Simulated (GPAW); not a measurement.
The system is HfPbO3.

```
CELL_PARAMETERS angstrom
4.15548 0.00000 0.00000
0.00000 4.15548 0.00000
0.00000 0.00000 4.15548
ATOMIC_POSITIONS crystal
Pb 0.00000 0.00000 0.00000
Hf 0.50000 0.50000 0.50000
O 0.50000 0.50000 0.00000
O 0.50000 0.00000 0.50000
O 0.00000 0.50000 0.50000
```

The cell comes from a database or a generator and needn't be the stable form of this composition.

Base run:

* Program: GPAW 26.7.0
* Functional: PBEsol
* Potentials or basis: PAW data sets generated in the run's folder for this functional
* Cutoff: 800 eV
* Basis: pw
* k mesh: 7 × 7 × 7
* Occupations: fermi-dirac, width 0.05 eV
* Spin: no spin polarisation

Its results: pressure -4.0 GPa.

Problem. The run is repeated on the same cell with these changes: hubbard terms from none to Hf d U = 3 eV. What comes out?

Solution. Pressure -0.3 GPa.

Wall-clock times with 5 atoms in the input: PBEsol band structure, 3.6 min; PBEsol+U band structure, 3.8 min. They ran on one thread of Arm Neoverse V2. Each time covers all that its run computed. The hosts were shared, so the times are rough.
